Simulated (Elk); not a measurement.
# Momentum density of LuHg (Pm-3m)

```yaml
crystal:
  lattice:
    - [3.60700, 0.00000, 0.00000]
    - [0.00000, 3.60700, 0.00000]
    - [0.00000, 0.00000, 3.60700]
  atoms:
    - { symbol: Lu, position: [0.50000, 0.50000, 0.50000] }
    - { symbol: Hg, position: [0.00000, 0.00000, 0.00000] }
```

The conventional cell has a = 3.607 Å, b = 3.607 Å, c = 3.607 Å, α = 90.00°, β = 90.00°, γ = 90.00°. Lu (atom 1) has 8 Hg at 3.12 Å as nearest neighbours. Hg (atom 2) has 8 Lu at 3.12 Å as nearest neighbours.

Unless marked otherwise, the numbers come from PBEsol, all-electron APW+lo in Elk 11.2.3 with local patches, scalar-relativistic. k mesh 8×8×8, Fermi-Dirac smearing of 0.027 eV, RKmax 7.5. Cell and positions are as listed in the database, not relaxed.

The momentum density of the 43 electrons in bands (cores left out) is summed up to 8 bohr⁻¹ and integrated over planes: J(p) = ∬ ρ(p) d²p⊥, in electrons a cell per bohr⁻¹, impulse approximation, no correlation correction.

(1) What are the directional profiles (Cartesian directions)?

(2) How many electrons have |p| along the first direction under 4 bohr⁻¹?

Results:

(1) 

```json
{"p (bohr⁻¹)": "0.00", "J[100]": "12.026", "J[110]": "12.174", "J[111]": "12.323"}
{"p (bohr⁻¹)": "0.25", "J[100]": "11.843", "J[110]": "11.782", "J[111]": "11.746"}
{"p (bohr⁻¹)": "0.50", "J[100]": "10.459", "J[110]": "10.316", "J[111]": "10.414"}
{"p (bohr⁻¹)": "0.75", "J[100]": "8.406", "J[110]": "8.365", "J[111]": "8.317"}
{"p (bohr⁻¹)": "1.00", "J[100]": "6.827", "J[110]": "6.947", "J[111]": "6.956"}
{"p (bohr⁻¹)": "1.25", "J[100]": "5.766", "J[110]": "5.733", "J[111]": "5.803"}
{"p (bohr⁻¹)": "1.50", "J[100]": "4.605", "J[110]": "4.603", "J[111]": "4.613"}
{"p (bohr⁻¹)": "1.75", "J[100]": "3.596", "J[110]": "3.637", "J[111]": "3.549"}
{"p (bohr⁻¹)": "2.00", "J[100]": "2.888", "J[110]": "2.893", "J[111]": "2.881"}
{"p (bohr⁻¹)": "2.25", "J[100]": "2.326", "J[110]": "2.306", "J[111]": "2.340"}
{"p (bohr⁻¹)": "2.50", "J[100]": "1.871", "J[110]": "1.861", "J[111]": "1.884"}
{"p (bohr⁻¹)": "2.75", "J[100]": "1.524", "J[110]": "1.533", "J[111]": "1.525"}
{"p (bohr⁻¹)": "3.00", "J[100]": "1.304", "J[110]": "1.301", "J[111]": "1.296"}
{"p (bohr⁻¹)": "3.25", "J[100]": "1.128", "J[110]": "1.124", "J[111]": "1.120"}
{"p (bohr⁻¹)": "3.50", "J[100]": "0.985", "J[110]": "0.985", "J[111]": "0.983"}
{"p (bohr⁻¹)": "3.75", "J[100]": "0.873", "J[110]": "0.873", "J[111]": "0.873"}
{"p (bohr⁻¹)": "4.00", "J[100]": "0.780", "J[110]": "0.779", "J[111]": "0.780"}
```

(2) Twice the area under J[100] is 35.40 (the cutoff trims the planes, and the coarse grid in p adds an error of a per cent or so) of 43; the rest lies at higher momentum, in the tails that orthogonality to the cores and any tightly bound shells give, or beyond the cutoff.

Limits of these numbers: no spin-orbit coupling on heavy atoms; this read-out of Elk was held against a second program or published values on a few crystals only; momentum cutoff trims the tails of tight shells; anisotropy of a metal carries mesh noise.

Cost: the Elk run behind this (2 atoms in its input, one SCF iteration) took 85 s on one thread of Arm Neoverse V2. Launch command: `OMP_NUM_THREADS=1 elk`. The host was shared, so the time is rough.
